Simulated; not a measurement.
**LiHg: strain and displacement**

```xyz
2
Lattice="3.3013 0.0000 0.0000 0.0000 3.3013 0.0000 0.0000 0.0000 3.3013" Properties=species:S:1:pos:R:3 pbc="T T T"
Li    1.6507    1.6507    1.6507
Hg    0.0000    0.0000    0.0000
```

Atoms are numbered in the order listed.

Conventional cell: a = 3.301 Å, b = 3.301 Å, c = 3.301 Å, α = 90.00°, β = 90.00°, γ = 90.00°. Li (atom 1) is surrounded by 8 Hg at 2.86 Å. Hg (atom 2) is surrounded by 8 Li at 2.86 Å.

The cell is the one relaxed in the Materials Project (mp-2012), not relaxed further here; entries there can be hypothetical.

Spin–orbit coupling is left out, though it moves levels of the heavy atoms by tenths of an eV or more.

Method: DFT, r2SCAN, all-electron LAPW, scalar-relativistic.

The runs use a Γ-centred 10×10×10 k mesh, Fermi–Dirac smearing of 0.05 eV, basis error target 0.25 meV/atom, no spin polarisation.

The unchanged cell is at -0.38 GPa, so energy changes include a term −P ΔV where the volume moves.

In a metal, stresses and small energies carry noise from the k mesh.

x, y and z are the Cartesian axes of the cell as listed; fractional coordinates follow a strain, and an engineering shear is twice the off-diagonal strain component.

With x and y strained by -1 %, z held: energy change under 1 meV/atom; stress change (xx, yy, zz, yz, xz, xy) 0.88, 0.88, 0.37, 0.00, 0.00, 0.00 GPa, compression positive.

**Question.** With this change (z strained by +3 % at fixed volume), what becomes of the energy and stress?

**Answer.** Energy change +4 meV/atom; stress change (xx, yy, zz, yz, xz, xy) 0.75, 0.75, -1.32, 0.00, 0.00, 0.00 GPa, compression positive.

**Question.** With this change (atom 2 (Hg) moved by (0.1155, 0.1155, 0.1155) Å), what becomes of the energy and stress and forces?

**Answer.** Energy change +17 meV/atom; stress change (xx, yy, zz, yz, xz, xy) 0.50, 0.50, 0.50, 0.33, 0.33, 0.33 GPa, compression positive; change of the force on Hg2 (-0.200, -0.200, -0.200) eV/Å.

**Question.** What force constant does this one finite step give for Hg2 along its displacement (all its periodic images move with it)?

**Answer.** k = −ΔF·u/|u|² = 1.73 eV/Å², so the force pulls the atom back.

Time and hardware: 4 timed runs behind this (inputs of 2 atoms) needed 15 to 43 s of wall time each, on one thread of Intel Xeon 6975P-C (Granite Rapids), where recorded. Some hosts were shared with other jobs. The program was a development build.
